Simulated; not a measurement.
The system is FeNi (Tetrataenite).

```
CELL_PARAMETERS angstrom
2.53300 0.00000 0.00000
0.00000 2.53300 0.00000
0.00000 0.00000 3.58200
ATOMIC_POSITIONS crystal
Ni 0.50000 0.50000 0.50000
Fe 0.00000 0.00000 0.00000
```

```yaml
Program: an electronic-structure code
Task: single point
Functional: PBE
Potentials_or_basis: built-in PAW
Cutoff: "420 eV (not typed: the program's choice for these potentials)"
k_mesh: 10 × 10 × 8
Occupations: fermi-dirac, width 0.05 eV
Spin: collinear spin, ferromagnetic start
Starting_moments: "[1.0, 3.0] μB"
```

On this cell: pressure -2.5 GPa; largest force under 0.003 eV/Å; net moment 3.31 μB per cell; site moments Ni +0.70; Fe +2.71 μB; band gap on the k mesh none (metal or under the smearing width).

The same run follows on a disturbed copy (atoms moved at random, drawn with an rms of 0.05 Å):

```
CELL_PARAMETERS angstrom
2.53300 0.00000 0.00000
0.00000 2.53300 0.00000
0.00000 0.00000 3.58200
ATOMIC_POSITIONS crystal
Ni 0.50034 0.48919 0.50325
Fe 0.00344 0.99289 0.01196
```

What does the disturbed cell give?

The energy (extrapolated to zero smearing) moves by +2.2 meV/atom; pressure -2.4 GPa; largest force 0.262 eV/Å; net moment 3.31 μB per cell; site moments Ni +0.70; Fe +2.70 μB; band gap on the k mesh none (metal or under the smearing width).

Forces on the atoms (eV/Å):
```
Ni   0.032  0.039  0.258
Fe  -0.032 -0.039 -0.257
```

Cost: of two timed runs behind this (PBE single point; inputs of 2 atoms), the shorter needed 3.4 s of wall time and the longer 17 s, on 2 threads of Intel Xeon 6975P-C (Granite Rapids). Launch command: `dft run input.yaml --threads 2 --pin off --max-ram 5120MiB --backend cpu --events-out ev --progress --plain --runs-dir out`. The hosts were shared, so the times are rough. The program was a development build.
